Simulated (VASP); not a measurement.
# BaO (P6_3/mmc) in VASP: further runs

One crystal, BaO, is run at these levels: PBEsol, PBE; tasks: single point.

Everything below comes from runs of VASP 6.6.1. Logs are shortened: lines on timing, memory, paths and dates and some standing lists are left out, and cuts for length are marked.

## (1) The cell of the first run

It takes space group P6_3/mmc (No. 194, hexagonal). Conventional cell: a = 3.980 Å, b = 3.980 Å, c = 6.735 Å, α = 90.00°, β = 90.00°, γ = 120.00°. Ba (site symmetry -6m2) has 6 O at 2.85 Å as nearest neighbours. Around O (site symmetry -3m) lie 6 Ba at 2.85 Å.

The cell comes from a database or a generator and needn't be the stable form of this composition.

## (2) Single point, PBEsol (functional PBEsol, strained and moved within the space group)

File INCAR:

```
ALGO = Normal
EDIFF = 1E-7
ENCUT = 520
GGA = PS
ISIF = 2
ISMEAR = 0
LASPH = T
LCHARG = F
LREAL = F
LWAVE = F
NBANDS = 24
NELM = 100
PREC = Accurate
SIGMA = 0.02
```

File KPOINTS:

```
k-points
0
Gamma
  9 9 4
```

File POSCAR:

```
BaO
1.0
    3.9797797935      0.0000000000      0.0000000000
   -1.9898898967      3.4465904026      0.0000000000
    0.0000000000      0.0000000000      6.7353804201
Ba O
2 2
Direct
    0.3333333300      0.6666666700      0.2500000000
    0.6666666700      0.3333333300      0.7500000000
    0.0000000000      0.0000000000      0.5000000000
    0.0000000000      0.0000000000      0.0000000000
```

Potentials or basis: VASP PAW PBE potentials, release 64 (Ba_sv, O).

The run is started by

```bash
$ cat potpaw_PBE.64/Ba_sv/POTCAR potpaw_PBE.64/O/POTCAR > POTCAR
$ mpirun -np 1 vasp_std > vasp.out
```

OUTCAR:

```text
EDIFF = 1E-7
   ENCUT = 520
   GGA = PS
   ISIF = 2
   ISMEAR = 0
   LASPH = T
   LREAL = F
   NELM = 100
   PREC = Accurate

 ion  position               nearest neighbor table
   1  0.333  0.667  0.250-   3 2.85   4 2.85   3 2.85   4 2.85   3 2.85   4 2.85   2 4.08   2 4.08
                             2 4.08   2 4.08   2 4.08   2 4.08
   2  0.667  0.333  0.750-   3 2.85   4 2.85   3 2.85   4 2.85   3 2.85   4 2.85   1 4.08   1 4.08
                             1 4.08   1 4.08   1 4.08   1 4.08
   3  0.000  0.000  0.500-   1 2.85   2 2.85   1 2.85   2 2.85   2 2.85   1 2.85
   4  0.000  0.000  0.000-   1 2.85   2 2.85   1 2.85   2 2.85   2 2.85   1 2.85

  LATTYP: Found a hexagonal cell.
 ALAT       =     3.9797797935
 C/A-ratio  =     1.6924002758

  Lattice vectors:

 A1 = (   3.9797797935,   0.0000000000,   0.0000000000)
 A2 = (  -1.9898898967,   3.4465904026,   0.0000000000)
 A3 = (   0.0000000000,   0.0000000000,   6.7353804201)

Analysis of symmetry for initial positions (statically):
=====================================================================
 Subroutine PRICEL returns:
 Original cell was already a primitive cell.

 Routine SETGRP: Setting up the symmetry group for a
 hexagonal supercell.

 Subroutine GETGRP returns: Found 24 space group operations
 (whereof 12 operations were pure point group operations)
 out of a pool of 24 trial point group operations.

The static configuration has the point symmetry D_3d.
 The point group associated with its full space group is D_6h.

Analysis of symmetry for dynamics (positions and initial velocities):
=====================================================================
 Subroutine PRICEL returns:
 Original cell was already a primitive cell.

 Routine SETGRP: Setting up the symmetry group for a
 hexagonal supercell.

 Subroutine GETGRP returns: Found 24 space group operations
 (whereof 12 operations were pure point group operations)
 out of a pool of 24 trial point group operations.

The dynamic configuration has the point symmetry D_3d.
 The point group associated with its full space group is D_6h.

 Subroutine INISYM returns: Found 24 space group operations
 (whereof 12 operations are pure point group operations),
 and found     1 'primitive' translations

----------------------------------------------------------------------------------------

                                     Primitive cell

  volume of cell :      92.3870

  direct lattice vectors                    reciprocal lattice vectors
     3.979779794  0.000000000  0.000000000     0.251270184  0.145070908  0.000000000
    -1.989889897  3.446590403  0.000000000     0.000000000  0.290141816  0.000000000
     0.000000000  0.000000000  6.735380420     0.000000000  0.000000000  0.148469713

  length of vectors
     3.979779794  3.979779793  6.735380420     0.290141816  0.290141816  0.148469713

  position of ions in fractional coordinates (direct lattice)
     0.333333330  0.666666670  0.250000000
     0.666666670  0.333333330  0.750000000
     0.000000000  0.000000000  0.500000000
     0.000000000  0.000000000  0.000000000

  ion indices of the primitive-cell ions
   primitive index   ion index
                 1           1
                 2           2
                 3           3
                 4           4

----------------------------------------------------------------------------------------

 KPOINTS: k-points

Automatic generation of k-mesh.
 Grid dimensions read from file:
 generate k-points for:    9    9    4

 Generating k-lattice:

  Cartesian coordinates                     Fractional coordinates (reciprocal lattice)
     0.027918909  0.016118990  0.000000000     0.111111111 -0.000000000  0.000000000
     0.000000000  0.032237980  0.000000000     0.000000000  0.111111111  0.000000000
     0.000000000  0.000000000  0.037117428     0.000000000  0.000000000  0.250000000

  Length of vectors
     0.032237980  0.032237980  0.037117428

  Shift w.r.t. Gamma in fractional coordinates (k-lattice)
     0.000000000  0.000000000  0.000000000

 Subroutine IBZKPT returns following result:
 ===========================================

 Found     36 irreducible k-points:

 Following reciprocal coordinates:
            Coordinates               Weight
  0.000000  0.000000  0.000000      1.000000
  0.111111  0.000000  0.000000      6.000000
  0.222222  0.000000  0.000000      6.000000
  0.333333  0.000000  0.000000      6.000000
  0.444444  0.000000  0.000000      6.000000
  0.111111  0.111111  0.000000      6.000000
[... 16 lines left out ...]
  0.333333  0.222222  0.250000     24.000000
  0.333333  0.333333  0.250000      4.000000
 [... further k-points ...]
   k-points           NKPTS =     36   k-points in BZ     NKDIM =     36   number of bands    NBANDS=     24
   number of dos      NEDOS =    301   number of ions     NIONS =      4
   total plane-waves  NPLWV =  45000
   dimension x,y,z NGX =    30 NGY =   30 NGZ =   50
   dimension x,y,z NGXF=    60 NGYF=   60 NGZF=  100
   ions per type =               2   2
   NGX,Y,Z   is equivalent  to a cutoff of  12.53, 12.53, 12.34 a.u.
   NGXF,Y,Z  is equivalent  to a cutoff of  25.06, 25.06, 24.68 a.u.
 SYSTEM =  unknown system
   PREC   = accura    normal or accurate (medium, high low for compatibility)
   ISTART =      0    job   : 0-new  1-cont  2-samecut
   ICHARG =      2    charge: 1-file 2-atom 10-const
   ISPIN  =      1    spin polarized calculation?
   LNONCOLLINEAR =      F non collinear calculations
   LSORBIT =      F    spin-orbit coupling
   LASPH  =      T    aspherical Exc in radial PAW
   ENCUT  =  520.0 eV  38.22 Ry    6.18 a.u.   7.40  7.40 12.52*2*pi/ulx,y,z
   NELM   =    100;   NELMIN=  2; NELMDL= -5     # of ELM steps
   EDIFF  = 0.1E-06   stopping-criterion for ELM
   LREAL  =      F    real-space projection
   EDIFFG = 0.1E-05   stopping-criterion for IOM
   NSW    =      0    number of steps for IOM
   IBRION =     -1    ionic relax: 0-MD 1-quasi-New 2-CG
   NFREE  =      0    steps in history (QN), initial steepest desc. (CG)
   ISIF   =      2    stress and relaxation
   ISYM   =      2    0-nonsym 1-usesym 2-fastsym
   POTIM  = 0.5000    time-step for ionic-motion
   TEBEG  =    0.0;   TEEND  =   0.0 temperature during run
   PSTRESS=    0.0 pullay stress
   NELECT =      32.0000    total number of electrons
   NUPDOWN=      -1.0000    fix difference up-down
   EMIN   =  10.00;   EMAX   =-10.00  energy-range for DOS
   EFERMI =   0.00;   METHOD = LEGACY
   ISMEAR =     0;   SIGMA  =   0.02  broadening in eV -4-tet -1-fermi 0-gaus
   EFERMI_NEDOS =   21; number of points for ismear=-14 and -15
   IALGO  =     38    algorithm
   IMIX   =      4    mixing-type and parameters
     AMIX     =   0.40;   BMIX     =  1.00
     AMIX_MAG =   1.60;   BMIX_MAG =  1.00
  volume/ion in A,a.u.               =      23.10       155.86
  Fermi-wavevector in a.u.,A,eV,Ry     =   1.149709  2.172635 17.984595  1.321830
  Thomas-Fermi vector in A             =   2.286377
   LORBIT       =      0    0 simple, 1 ext, 2 COOP (PROOUT), +10 PAW based schemes
   GGA     = PS    functional components
   LHFCALC =     F    Hartree Fock is set to
   AEXX    =    0.0000 exact exchange contribution
   IVDW    =     0    specifies the selected vdW correction
   LEPSILON=     F    determine dielectric tensor
   LRPA    =     F    only Hartree local field effects (RPA)
 non-spin polarized calculation
 Gauss-broadening in eV      SIGMA  =   0.02
  energy-cutoff  :      520.00
  volume of cell :       92.39
 maximum number of plane-waves:      2521
 NGX is ok and might be reduce to    30
   NGX = 15   NGY = 15   NGZ = 25

 number of electron      31.9999988 magnetization

 Free energy of the ion-electron system (eV)
  ---------------------------------------------------
  ext. energy  EPLUGINS =         0.00000000
  ---------------------------------------------------
  free energy    TOTEN  =       -24.49772524 eV

  energy without entropy =      -24.49772524  energy(sigma->0) =      -24.49772524

 E-fermi :   1.5945     XC(G=0):  -9.4684

 val. band max:        1.5084652768   @ k =   0.0000   0.0000   0.0000
 cond. band min:       3.7500429882   @ k =   0.4444   0.0000   0.0000
 fundamental gap:      2.2415777114
 Fermi energy:         1.5944709838

 k-point     1 :       0.0000    0.0000    0.0000
  band No.  band energies     occupation
      1     -24.7415      2.00000
      2     -24.5817      2.00000
      3     -13.9935      2.00000
      4     -13.4799      2.00000
      5      -9.4471      2.00000
      6      -9.4471      2.00000
[... 16 lines left out ...]
     23       7.2140      0.00000
     24       8.0775      0.00000

 k-point     2 :       0.1111    0.0000    0.0000
  band No.  band energies     occupation
      1     -24.7222      2.00000
      2     -24.5715      2.00000
      3     -13.9458      2.00000
      4     -13.5387      2.00000
      5      -9.5901      2.00000
      6      -9.5029      2.00000
[... 16 lines left out ...]
     23       7.3843      0.00000
     24       7.7962      0.00000

 k-point     3 :       0.2222    0.0000    0.0000
  band No.  band energies     occupation
      1     -24.6714      2.00000
      2     -24.5466      2.00000
      3     -13.8183      2.00000
      4     -13.6881      2.00000
      5      -9.8925      2.00000
      6      -9.6539      2.00000
[... 16 lines left out ...]
     23       7.8243      0.00000
     24       7.9431      0.00000
[... 514 lines left out ...]
 k-point    23 :       0.3333    0.2222    0.2500
  band No.  band energies     occupation
      1     -24.5350      2.00000
      2     -24.5123      2.00000
      3     -13.9365      2.00000
      4     -13.5845      2.00000
      5     -10.2628      2.00000
      6     -10.1855      2.00000
[... 16 lines left out ...]
     23       9.0306      0.00000
     24       9.5113      0.00000

 k-point    24 :       0.3333    0.3333    0.2500
  band No.  band energies     occupation
      1     -24.5158      2.00000
      2     -24.5158      2.00000
      3     -13.9515      2.00000
      4     -13.5625      2.00000
      5     -10.2753      2.00000
      6     -10.2753      2.00000
[... 16 lines left out ...]
     23       9.5671      0.00000
     24       9.6656      0.00000

 [... further k-points ...]
[... 5 lines left out ...]
  --------------------------------------------------------------------------------------
  -------------------------------------------------------------------------------------
  Total       -4.4526865     -4.4526865     -3.0685197     -0.0000000      0.0000000      0.0000000
  in kB      -77.2185884    -77.2185884    -53.2143368     -0.0000000      0.0000000      0.0000000
  external PRESSURE =     -69.2171712 kB  Pullay stress =       0.0000000 kB

 VOLUME and BASIS-vectors are now :
 -----------------------------------------------------------------------------
  energy-cutoff  :      520.00
  volume of cell :       92.39
      direct lattice vectors                 reciprocal lattice vectors
     3.979779794  0.000000000  0.000000000     0.251270184  0.145070908  0.000000000
    -1.989889897  3.446590403  0.000000000     0.000000000  0.290141816  0.000000000
     0.000000000  0.000000000  6.735380420     0.000000000  0.000000000  0.148469713

 POSITION                                       TOTAL-FORCE (eV/Angst)
 -----------------------------------------------------------------------------------
     -0.00000      2.29773      1.68385        -0.000000      0.000000      0.000000
      1.98989      1.14886      5.05154         0.000000      0.000000      0.000000
      0.00000      0.00000      3.36769         0.000000      0.000000      0.000000
      0.00000      0.00000      0.00000         0.000000      0.000000      0.000000
 -----------------------------------------------------------------------------------
    total drift:                               -0.000010      0.000006     -0.000000

  FREE ENERGIE OF THE ION-ELECTRON SYSTEM (eV)
  ---------------------------------------------------
  free  energy   TOTEN  =       -24.4977252357 eV

  energy  without entropy=      -24.4977252357  energy(sigma->0) =      -24.49772524
```

Wall time 80 s (1 thread of Intel Xeon Platinum 8259CL at 2.50GHz (Skylake/Cascade Lake), shared host); peak memory 0.24 GiB.

What came out:

```yaml
Free_energy: -24.4977 eV
Pressure: -6.9 GPa
Band_gap_on_the_k_mesh: 2.24 eV, indirect (least direct gap 2.38 eV)
```

Stress tensor (GPa, compression positive):
```
-7.72  0.00  0.00
 0.00 -7.72  0.00
 0.00  0.00 -5.32
```

Caveat: the PAW data sets were made with another functional, which shifts forces and pressure a little; spin-orbit coupling is left out, which moves the levels of the heavy elements; an odd mesh through Γ misses points on the zone boundary, where band edges often lie.

## (3) Single point, PBE (strained and moved within the space group)

File INCAR:

```
PREC = Accurate
ENCUT = 520
EDIFF = 1E-7
ISMEAR = 0
SIGMA = 0.02
LREAL = F
LASPH = T
NELM = 100
ALGO = Normal
ISIF = 2
LWAVE = F
LCHARG = T
GGA = PE
LELF = T
LVHAR = T
NBANDS = 24
```

File KPOINTS:

```
Automatic mesh
0
Gamma
  9 9 4
```

File POSCAR:

```
BaO
1.0
    4.0027679669      0.0000000000      0.0000000000
   -2.0013839835      3.4664987448      0.0000000000
    0.0000000000      0.0000000000      6.7754386992
Ba O
2 2
Direct
    0.3333333300      0.6666666700      0.2500000000
    0.6666666700      0.3333333300      0.7500000000
    0.0000000000      0.0000000000      0.5000000000
    0.0000000000      0.0000000000      0.0000000000
```

Potentials or basis: VASP PAW PBE potentials, release 64 (Ba_sv, O).

The run is started by

```bash
$ cat potpaw_PBE.64/Ba_sv/POTCAR potpaw_PBE.64/O/POTCAR > POTCAR
$ mpirun -np 1 vasp_std > vasp.out
```

It took 74 s on 1 thread of Intel Xeon Platinum 8259CL at 2.50GHz (Skylake/Cascade Lake), shared host; peak memory 0.24 GiB.

It converged, with:

```
Free energy            : -23.3669 eV
Pressure               : -4.9 GPa
Band gap on the k mesh : 2.31 eV, indirect (least direct gap 2.45 eV)
```

Stress tensor (GPa, compression positive):
```
-5.73  0.00  0.00
 0.00 -5.73  0.00
 0.00  0.00 -3.29
```

Levels at points of the mesh, in eV from the valence-band top:
| k point | band 13 | band 14 | band 15 | band 16 | band 17 | band 18 | band 19 | band 20 |
| --- | --- | --- | --- | --- | --- | --- | --- | --- |
| (0.00, 0.00, 0.00) | -0.97 | -0.80 | -0.80 | 0.00 | 2.45 | 3.63 | 4.06 | 4.79 |
| (0.00, 0.00, 0.50) | -0.92 | -0.92 | -0.92 | -0.92 | 3.69 | 3.69 | 4.85 | 4.85 |

Caveat: spin-orbit coupling is left out, which moves the levels of the heavy elements; an odd mesh through Γ misses points on the zone boundary, where band edges often lie.
